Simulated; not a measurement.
Calculated ²³Na nuclear quadrupole resonance for NaBH4

Cell: a Materials Project structure (computed, not necessarily an observed phase), atoms as given.

Space group Pnma (No. 62); a = 8.6718, b = 5.1067, c = 6.1633 Å.

| site | Wyckoff | site symmetry | x | y | z |
| --- | --- | --- | --- | --- | --- |
| Na | 4c | .m. | 0.6514 | 0.2500 | 0.2434 |
| B | 4c | .m. | 0.7978 | 0.2500 | 0.8813 |
| H9 | 4c | .m. | 0.8604 | 0.2500 | 0.7033 |
| H13 | 4c | .m. | 0.8436 | 0.7500 | 0.3564 |
| H17 | 8d | 1 | 0.3376 | 0.0595 | 0.5105 |

One atom of each set is listed.

Computed with an electronic-structure code: DFT, r2SCAN, plane waves and PAW, scalar-relativistic, 500 eV cutoff, Γ-centred 4×6×5 k-points, Fermi–Dirac smearing 0.02 eV.

²³Na: I = 3/2, Q = 104.0 mb (year-2017 value). Static lattice, zero field.

Problem. Predict the zero-field ²³Na lines of each site.

Solution. For I = 3/2 there is one line, ν = (|C_Q|/2)(1 + η²/3)^½.

```json
{"site": "Na", "atoms": "4", "V_zz (10²¹ V/m²)": "1.56", "C_Q (MHz)": "3.92", "η": "0.16", "line frequencies (MHz)": "1.97"}
```

The largest force is 0.3 eV/Å, so the atoms aren't at the calculated equilibrium and relaxing them would move these values.

The run behind this (24 atoms in its input) took 79 s (wall time) on one thread of Arm Neoverse V2. The command was `dft run input.yaml --threads 1 --pin off --max-ram 2560MiB --backend cpu --events-out ev --progress --plain --runs-dir out`. The host was shared, so the time is rough. The program was a development build.
